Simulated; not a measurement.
**InGaP2: moving Ga off its site**

InGaP2, R3m, a = 4.055 Å, c = 19.903 Å (as given, not relaxed at this level: -4.4 GPa, forces to 0.07 eV/Å). The structure is a Materials Project entry; whether it is the stable form wasn't checked. The program: LDA, PAW, 420 eV, Γ-centred 12×12×12 mesh on 4 atoms, Gaussian smearing 0.03 eV; no spin polarisation.

```
CELL_PARAMETERS angstrom
2.02737 1.17050 6.63434
-2.02737 1.17050 6.63434
0.00000 -2.34101 6.63434
ATOMIC_POSITIONS crystal
In 0.50025 0.50025 0.50025
Ga 0.00022 0.00022 0.00022
P 0.11958 0.11958 0.11958
P 0.62996 0.62996 0.62996
```

Atom 2 (Ga) moves by x along the unit vector (1.000, 0.000, 0.000), with its periodic images; all else is held. y is the free energy of the cell over the start, F the force along the path summed over the moved atoms. Symmetry makes y even in x.

```tsv
x (Å)	y (meV)	F (eV/Å)
-0.200	?	?
-0.100	33.8	0.68
0.000	0.0	0.00
0.025	2.1	-0.17
0.050	8.4	-0.34
0.075	19.0	-0.51
0.125	52.9	-0.85
0.150	76.3	-1.02
0.175	104.1	-1.20
```

Task: Fit y = c2 x² + c4 x⁴ to the energies of the other rows, give the force constant, and predict energy and force of the missing row.

Result: Least squares on the rows shown. y = 3370 x² + 936.2 x⁴. The force constant is 2 c2 = 6.74 eV/Å², for the cell as given, at -4.4 GPa (for all images moving together, not for a lone atom). The force −dy/dx at the missing row is 1.38 eV/Å (computed 1.38). At x = -0.200 the fit asked for gives 136.3 meV. The run gave 136.4 meV, so the fit is 0.1 meV too low, a small miss on the scale of the series.

Run times: 9 of the runs behind this (LDA single point; inputs of 4 atoms) took 28 to 96 s of wall time each (median 94 s), on 2 threads of Arm Neoverse V1. Launch command: `dft run input.yaml --threads 2 --pin off --max-ram 5120MiB --backend cpu --events-out ev --progress --plain --runs-dir out`. The hosts were shared, so the times are rough. The program was a development build.
